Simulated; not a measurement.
Ge:

```
Ge
1.0
     0.00000    2.82891    2.82891
     2.82891    0.00000    2.82891
     2.82891    2.82891    0.00000
Ge
2
Direct
  0.75000 0.75000 0.75000
  0.50000 0.50000 0.50000
```

* Program: an electronic-structure code
* Task: relaxation of cell and atoms
* Functional: exchange-only PBE
* Potentials or basis: built-in PAW
* Cutoff: 420 eV (not typed: the program's choice for these potentials)
* k mesh: 8 × 8 × 8
* Occupations: fermi-dirac, width 0.05 eV
* Spin: no spin polarisation

At the start: volume 22.64 Å³/atom.

Question: Where does the relaxation end?

Answer: It ends after 8 steps and the volume is 28.75 Å³/atom (+27.0 %); space group Fd-3m (No. 227, to 0.05 Å).

The path:
```csv
step,energy change (eV),largest force (eV/Å),volume (Å³)
1,0.0000,0.0000,45.28
2,-0.3461,0.0000,52.24
3,-0.3923,0.0000,55.46
4,-0.3971,0.0000,56.88
5,-0.3972,0.0000,57.03
6,-0.4050,0.0000,57.03
7,-0.4054,0.0000,57.50
8,-0.4055,0.0000,57.50
```

Final structure:
```cif
data_structure
_symmetry_space_group_name_H-M 'P 1'
_symmetry_Int_Tables_number 1
_cell_length_a 4.3324
_cell_length_b 4.3324
_cell_length_c 4.3324
_cell_angle_alpha 60.000
_cell_angle_beta 60.000
_cell_angle_gamma 60.000
_cell_volume 57.50
loop_
_atom_site_label
_atom_site_type_symbol
_atom_site_fract_x
_atom_site_fract_y
_atom_site_fract_z
_atom_site_occupancy
Ge1 Ge 0.75000 0.75000 0.75000 1
Ge2 Ge 0.50000 0.50000 0.50000 1
```

The cell as given is a measured one (22.64 Å³/atom); exchange-only PBE puts the equilibrium volume +27.0 % from it, thermal expansion not counted.

Caveat: the volume moved by over 15 %; the plane-wave basis is chosen anew once the cell has moved, so the energies of steps on either side of that aren't comparable; the volume moved by +27 % from the deposited cell, more than functionals usually miss; the PAW data sets come from PBE, with cores solved anew for the run's functional, which leaves a small shift of forces and pressure.

Time and hardware: the run behind this (2 atoms in its input) took 5.8 s on 2 threads of Arm Neoverse V1, with a peak memory of 0.33 GiB. Launch command: `dft run input.yaml --threads 2 --pin off --max-ram 5120MiB --backend cpu --events-out ev --progress --plain --runs-dir out`. The host was shared, so the time is rough. The program was a development build.
